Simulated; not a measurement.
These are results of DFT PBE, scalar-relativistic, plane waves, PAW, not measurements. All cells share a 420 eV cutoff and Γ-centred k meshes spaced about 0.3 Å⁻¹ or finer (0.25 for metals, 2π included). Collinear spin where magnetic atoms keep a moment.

A search over trial structures of MnSi gave this relaxed cell. It has ferromagnetic moments up to 1.0 μB.

```cif
data_structure
_symmetry_space_group_name_H-M 'P 1'
_symmetry_Int_Tables_number 1
_cell_length_a 4.5177
_cell_length_b 4.5177
_cell_length_c 4.5177
_cell_angle_alpha 90.000
_cell_angle_beta 90.000
_cell_angle_gamma 90.000
_cell_volume 92.21
loop_
_atom_site_label
_atom_site_type_symbol
_atom_site_fract_x
_atom_site_fract_y
_atom_site_fract_z
_atom_site_occupancy
Mn1 Mn 0.13641 0.13641 0.13641 1
Mn2 Mn 0.86359 0.63641 0.36359 1
Mn3 Mn 0.36359 0.86359 0.63641 1
Mn4 Mn 0.63641 0.36359 0.86359 1
Si1 Si 0.84518 0.84518 0.84518 1
Si2 Si 0.15482 0.34518 0.65482 1
Si3 Si 0.65482 0.15482 0.34518 1
Si4 Si 0.34518 0.65482 0.15482 1
```

Question: Is this structure dynamically stable?

Answer: As far as tested, yes. The phonons on a 2×2×2 q mesh of the computed 8-atom cell show no imaginary mode. (Phonon run: 8×8×8 k mesh, Gaussian smearing of 0.10 eV.) The optical modes at Γ run from 211 to 463 cm⁻¹. The cell is of the FeSi (B20) type. Mn has 4 Si at 2.28–2.37 Å, 3 Si at 2.53 Å and 6 Mn at 2.77 Å; around Si lie 4 Mn at 2.28–2.37 Å, 3 Mn at 2.53 Å and 6 Si at 2.79 Å. It has the structure into which a cell as deposited in COD relaxes.

Phonons of metals hang on the k mesh and the smearing.

Wall times, where recorded: PBE cell relaxation (2 runs, 8 atoms), 62 to 81 s each on one thread; PBE phonon run, 15 min on 3 threads. They ran on Intel Xeon 6975P-C (Granite Rapids). Launch command of the longest: `dft run input.yaml --threads 3 --pin off --max-ram 7680MiB --backend cpu --events-out ev --progress --plain --runs-dir out`. Each time covers all that its run computed. The hosts were shared, and the program was a development build.
